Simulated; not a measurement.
**TlBr (Pm-3m): relaxations under a series of pressures**

How does TlBr (Pm-3m) give way under pressure? Wanted for TlBr (Pm-3m): relaxations under a series of pressures.

Program: the Python package of the program. Level of theory: DFT PBE, plane waves, PAW. These are calculated values, not measurements.

**1. The structure**

It takes space group Pm-3m (No. 221, cubic). Conventional cell: a = 3.980 Å, b = 3.980 Å, c = 3.980 Å, α = 90.00°, β = 90.00°, γ = 90.00°. Tl (site symmetry m-3m) is surrounded by 8 Br at 3.45 Å. Br (site symmetry m-3m) is surrounded by 8 Tl at 3.45 Å.

No structure file is read: the coordinates are typed or built in the script.

**2. The script**

The input, compress_tlbr.py:

```python
'''Cell of TlBr under pressure.'''

import dft as az
import numpy as np

def edges_and_angles(cell):
    cell = np.asarray(cell)
    a, b, c = np.linalg.norm(cell, axis=1)
    cosines = cell[1] @ cell[2] / (b * c), cell[0] @ cell[2] / (a * c), cell[0] @ cell[1] / (a * b)
    return (a, b, c, *np.degrees(np.arccos(cosines)))

vectors = np.array([
    [3.98, 0.0, 0.0],
    [0.0, 3.98, 0.0],
    [0.0, 0.0, 3.98],
])
system = (
    az.Lattice.of(vectors)
    .atom('Tl', [0.0, 0.0, 0.0])
    .atom('Br', [0.5, 0.5, 0.5])
)

calculation = (
    system.calculation()
    .occupations(az.OccupationsMethod.FIXED)
    .basis(35 * az.Ry)
    .functional('pbe')
    .kpoints(4, 4, 4)
)

# H = F + PV, with 1 GPa A^3 = 1/160.21766 eV
rows = []
for pressure in [0, 5, 10, 20]:
    done = calculation.relax(cell=True, pressure=pressure, force_tolerance=0.05).run(threads=1)
    cell = done.lattice.cell_ang
    n_atoms = len(done.lattice.sites)
    volume = abs(np.linalg.det(cell)) / n_atoms
    enthalpy = done.report['free_energy_ev'] / n_atoms + pressure * volume / 160.21766
    rows.append((pressure, volume, enthalpy, *edges_and_angles(cell)))
    print(f'{pressure} GPa done: {volume:.4f} A^3/atom')

print(' P (GPa)  V (A^3/atom)  H (eV/atom)     a       b       c')
for row in rows:
    print('{:8.1f} {:12.4f} {:14.5f} {:7.4f} {:7.4f} {:7.4f}'.format(*row[:6]))
p, v = np.array([row[0] for row in rows], float), np.array([row[1] for row in rows])
print('mean bulk modulus between rows (GPa):', np.round(-np.diff(p) / np.diff(np.log(v)), 1))
```

**3. The calls as engine input**

The engine receives this input (first run):

```yaml
crystal:
  lattice:
    - [3.98, 0.0, 0.0]
    - [0.0, 3.98, 0.0]
    - [0.0, 0.0, 3.98]
  atoms:
    - { symbol: Tl, position: [0.0, 0.0, 0.0] }
    - { symbol: Br, position: [0.5, 0.5, 0.5] }
basis:
  ecutwfc: 476.19925930478996
kpoints:
  mp_grid:
    grid: [4, 4, 4]
hamiltonian:
  xc: pbe
scf:
  occupations:
    method: fixed
relax:
  f_tol: 0.05
  cell:
    p_target: 0.0
```

**4. Running it**

Started as:

```sh
> python compress_tlbr.py
```

The program printed:

```text
0 GPa done: 33.4282 A^3/atom
5 GPa done: 28.3436 A^3/atom
10 GPa done: 25.8044 A^3/atom
20 GPa done: 22.8493 A^3/atom
 P (GPa)  V (A^3/atom)  H (eV/atom)     a       b       c
     0.0      33.4282    -7114.49939  4.0586  4.0586  4.0586
     5.0      28.3436    -7113.54784  3.8414  3.8414  3.8414
    10.0      25.8044    -7112.70659  3.7231  3.7231  3.7231
    20.0      22.8493    -7111.19806  3.5752  3.5752  3.5752
mean bulk modulus between rows (GPa): [30.3 53.3 82.2]
```

Wall time 13 s (1 thread of Arm Neoverse V2, shared host); peak memory 0.38 GiB.

**5. The engine's runs**

From the records of these 4 runs:

```tsv
run	pressure asked (GPa)	energy from run 1 (meV/atom)	final volume (Å³/atom)	pressure (GPa)	gap on the mesh (eV)	SCF cycles in all	CPU time (s)
1	0	0.00	33.43	0.01	2.00	25	2.8
2	5	67.03	28.34	4.99	1.53	25	2.7
3	10	182.22	25.80	9.96	1.08	29	2.9
4	20	449.06	22.85	19.98	0.23	31	3.4
```

**6. The relaxation of run 1, step by step**

Step by step:

```csv
step,energy from step 1 (eV/cell),largest force component (eV/Å),pressure (GPa),volume (Å³)
1,0.0000,0.0000,1.36,63.04
2,-0.0123,0.0000,0.54,65.17
3,-0.0149,0.0000,0.06,66.67
4,-0.0150,0.0000,0.00,66.86
5,-0.0153,0.0000,0.01,66.86
```

Step 1 is the start. Step 5 repeats the geometry before it on a plane-wave basis chosen anew for that cell, so its energy need not be comparable with the rows above.

«Before» is this run's own start.

|  | before | after | change |
| --- | --- | --- | --- |
| a (Å) | 3.980 | 4.059 | +2.0 % |
| b (Å) | 3.980 | 4.059 | +2.0 % |
| c (Å) | 3.980 | 4.059 | +2.0 % |
| volume (Å³/atom) | 31.52 | 33.43 | +6.0 % |
| shortest distance (Å) | 3.447 | 3.515 | +2.0 % |
| space group (0.01 Å) | Pm-3m | Pm-3m | same |

Forces and stress were held to the start's 48 operations: a distortion of lower symmetry was not tested.

**7. Path of the relaxation of run 4**

The steps of the relaxation:

```
step  E - E(step 1) (eV/cell)  largest force component (eV/Å)  pressure (GPa)  volume (Å³)
   1                   0.0000                          0.0000            1.36        63.04
   2                   0.2088                          0.0000            7.06        54.27
   3                   0.8048                          0.0000           18.58        46.34
   4                   0.9043                          0.0000           20.39        45.52
   5                   0.8823                          0.0000           19.99        45.70
   6                   0.8828                          0.0000           19.98        45.70
```

Step 1 is the start. Step 6 repeats the geometry before it on a plane-wave basis chosen anew for that cell, so its energy need not be comparable with the rows above.

«Before» is this run's own start.

|  | before | after | change |
| --- | --- | --- | --- |
| a (Å) | 3.980 | 3.575 | -10.2 % |
| b (Å) | 3.980 | 3.575 | -10.2 % |
| c (Å) | 3.980 | 3.575 | -10.2 % |
| volume (Å³/atom) | 31.52 | 22.85 | -27.5 % |
| shortest distance (Å) | 3.447 | 3.096 | -10.2 % |
| space group (0.01 Å) | Pm-3m | Pm-3m | same |

The run keeps the 48 symmetry operations of the start, so it could not have lowered the symmetry.

Under a set pressure the enthalpy E + pV is minimised, so E itself may rise.

**8. Outcome**

| quantity | value |
| --- | --- |
| bulk modulus between neighbouring pressures | 30.3 to 82.2 GPa |
| runs compared | 4 |
| range of energy | 449.06 meV/atom |

The crystal stiffens as it is compressed. The volume falls from 33.43 Å³ an atom at 0 GPa to 22.85 at 20 GPa, by 31.6 %. Between 0 and 5 GPa, -V dP/dV is about 30 GPa, a mean over that step. In run 1, the volume grew by 6.0 % over 3 moves, and the space group stayed Pm-3m. In run 4, the volume shrank by 27.5 % over 4 moves under the 20 GPa asked, and the space group stayed Pm-3m. At a fixed pressure a relaxation lowers the enthalpy F + PV, while F alone can rise. Spin-orbit coupling, which matters for elements this heavy, is left out. Symmetry holds the cell in this phase, so another phase that may be stable under pressure is not reached.
